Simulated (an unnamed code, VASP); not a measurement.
## KNbO3: VASP beside the unnamed code

```
K Nb O
1.0
     3.99600    0.00000    0.00000
     0.00000    3.99600    0.00000
     0.00000    0.00000    4.06300
K Nb O
1 1 3
Direct
  0.00722 0.00722 0.02510
  0.50000 0.50000 0.50000
  0.50000 0.50000 0.04400
  0.50000 0.00000 0.54000
  0.00000 0.50000 0.54000
```

Change from the starting cell: all K atoms moved +0.050 Å, as atom 1 along Cartesian [1 1 1].

Alike in both runs: task single point; functional PBEsol; k mesh 8 × 8 × 8; occupations gaussian, width 0.05 eV; no spin polarisation.

|  | VASP | unnamed code |
| --- | --- | --- |
| version | VASP 6.6.1 | unnamed code |
| potentials or method | VASP PAW PBE potentials, release 64 (K_sv, Nb_sv, O) | scalar-relativistic, plane waves, PAW |
| plane-wave cutoff (eV) | 520 | 420 |
| valence electrons in the cell | 40 | 40 |

VASP gave:

```
gap on the k mesh at the Fermi level (eV)       : 1.51
least direct gap on the mesh (eV)               : 2.37
pressure (GPa)                                  : -2.1
largest component of the traceless stress (GPa) : 1.86
rms of the force components (eV/Å)              : 0.089
```

Q: What did the unnamed code give for the same quantities?

A: gap on the k mesh at the Fermi level (eV): 1.53; least direct gap on the mesh (eV): 2.38; pressure (GPa): -2.1; largest component of the traceless stress (GPa): 1.80; rms of the force components (eV/Å): 0.080.

Atom by atom the forces differ by 0.012 eV/Å (rms over components).

Caveats: the PAW data sets were made with another functional, which shifts forces and pressure a little (VASP). A k mesh can miss the band edges.
